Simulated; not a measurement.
## Spin-resolved density of states of NaCrO2 (R-3m)

```yaml
crystal:
  lattice:
    - [1.49540, 0.86337, 5.25411]
    - [-1.49540, 0.86337, 5.25411]
    - [0.00000, -1.72674, 5.25411]
  atoms:
    - { symbol: Na, position: [0.50000, 0.50000, 0.50000] }
    - { symbol: Cr, position: [0.00000, 0.00000, 0.00000] }
    - { symbol: O, position: [0.26720, 0.26720, 0.26720] }
    - { symbol: O, position: [0.73280, 0.73280, 0.73280] }
```

The source of the geometry is a structure from the Materials Project; atoms and cell stay fixed.

Settings: PBE, 11×11×11 k mesh, Fermi–Dirac smearing of 0.05 eV. LAPW is all-electron LAPW. Site moments are integrated in spheres about the atoms. Start moments (μB): Cr2 2.4.

Density of states, smoothed by a Gaussian of 0.15 eV:

| E − E_F (eV) | majority (states/eV/cell) | minority (states/eV/cell) |
| --- | --- | --- |
| -7.00 | 1.34 | 0.47 |
| -6.75 | 1.47 | 0.93 |
| -6.50 | 1.93 | 1.52 |
| -6.25 | 1.63 | 2.02 |
| -6.00 | 0.78 | 2.08 |
| -5.75 | 1.73 | 0.86 |
| -5.50 | 2.57 | 0.99 |
| -5.25 | 1.99 | 2.33 |
| -5.00 | 1.31 | 2.49 |
| -4.75 | 1.13 | 1.82 |
| -4.50 | 1.46 | 1.53 |
| -4.25 | 1.62 | 1.73 |
| -4.00 | 1.24 | 1.67 |
| -3.75 | 1.13 | 1.36 |
| -3.50 | 0.91 | 1.29 |
| -3.25 | 0.35 | 0.69 |
| -3.00 | 0.03 | 0.11 |
| -2.75 | 0.00 | 0.00 |
| -2.50 | 0.00 | 0.00 |
| -2.25 | 0.03 | 0.00 |
| -2.00 | 0.57 | 0.00 |
| -1.75 | 2.27 | 0.00 |
| -1.50 | 1.72 | 0.00 |
| -1.25 | 1.95 | 0.00 |
| -1.00 | 3.47 | 0.00 |
| -0.75 | 1.85 | 0.00 |
| -0.50 | 0.14 | 0.00 |
| -0.25 | 0.00 | 0.00 |
| 0.00 | 0.00 | 0.00 |
| 0.25 | 0.00 | 0.00 |
| 0.50 | 0.00 | 0.04 |
| 0.75 | 0.01 | 0.41 |
| 1.00 | 0.23 | 1.17 |
| 1.25 | 0.96 | 1.81 |
| 1.50 | 2.24 | 1.22 |
| 1.75 | 3.03 | 1.26 |
| 2.00 | 1.40 | 3.04 |
| 2.25 | 0.12 | 2.90 |
| 2.50 | 0.00 | 0.92 |
| 2.75 | 0.02 | 1.40 |
| 3.00 | 0.03 | 3.19 |
| 3.25 | 0.05 | 2.36 |
| 3.50 | 0.06 | 0.35 |
| 3.75 | 0.08 | 0.06 |
| 4.00 | 0.09 | 0.07 |
| 4.25 | 0.12 | 0.09 |
| 4.50 | 0.15 | 0.11 |

Problem. What spin moment does the cell carry?

Solution. 3.00 μB. Site moments (μB): Na1 0.00, Cr2 2.68, O3 0.03, O4 0.03.

Löwdin populations of d and f shells (filled inner shells left out):

| shell | up | down |
| --- | --- | --- |
| Cr2 3d | 3.64 | 0.82 |

The runs typed with the search for lower states off end where their start leads. The magnetic state is the one that this cell and start allow. It needn't be the compound's measured order, which may need a larger cell or be absent.

The run behind this (4 atoms in its input) took 75 s on 2 threads of Arm Neoverse V2, with a peak memory of 1.3 GiB. Launch command: `dft run input.yaml --threads 2 --pin off --max-ram 6144MiB --backend cpu --events-out ev --progress --plain --runs-dir out`. The host was shared, so the time is rough. The program was a development build.
